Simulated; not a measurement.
**Point defect: N on an In site in InGa2N3**

These are results of DFT PBE, scalar-relativistic, plane waves, PAW, not measurements. Run with 420 eV cutoff, 2×2×2 k-mesh, shifted by half a step, Gaussian smearing of 0.01 eV, no spin polarisation.

Host crystal, relaxed:

```
In Ga N
1.0
     5.01048   -2.89020    0.00000
     5.01048    2.89020    0.00000
     0.00000    0.00000    5.39806
In Ga N
2 4 6
Direct
  0.32537 0.67463 0.98980
  0.67463 0.32537 0.48980
  0.00702 0.33381 0.99259
  0.66619 0.99298 0.99259
  0.99298 0.66619 0.49259
  0.33381 0.00702 0.49259
  0.02640 0.33371 0.35902
  0.66629 0.97360 0.35902
  0.97360 0.66629 0.85902
  0.33371 0.02640 0.85902
  0.30777 0.69223 0.39498
  0.69223 0.30777 0.89498
```

Supercell of 48 atoms, rows in host cell vectors: -1 1 1; 1 -1 1; 1 1 0. Atoms relax at the host's cell, keeping the symmetry that the supercell leaves at the site. The cell is small, so energies carry finite-size errors of tenths of an eV. The host's Kohn–Sham gap is 0.87 eV. Atoms are taken from and returned to the elements' standard states.

Defect: N on an In site at (0.325, 0.675, 0.990) of the host cell.

(1) What is the formation energy of the neutral defect?

(2) Does the neutral defect carry a moment, and how do its surroundings relax?

## Answers

(1) 5.42 eV.

(2) The neutral run had no spin polarisation, so a moment wasn't tested. The nearest neighbours before are 3 N at 2.18 Å, 1 N at 2.19 Å; after relaxation the atoms near the site are 1 N at 1.15 Å, 3 N at 2.56 Å; the largest move is 0.59 Å.

Run times: 5 of the runs behind this needed 4 s to 4.5 min of wall time each (median 28 s), on 1 to 4 threads of Arm Neoverse V2 (where recorded). Of these: PBE single point, 23 s on 4 threads; PBE relaxation, 4.5 min on 4 threads. Launch command of the longest: `dft run input.yaml --threads 4 --pin off --max-ram 10240MiB --backend cpu --events-out ev --progress --plain --runs-dir out`. This isn't a like-for-like benchmark. Some machines were shared, and the program was a development build.
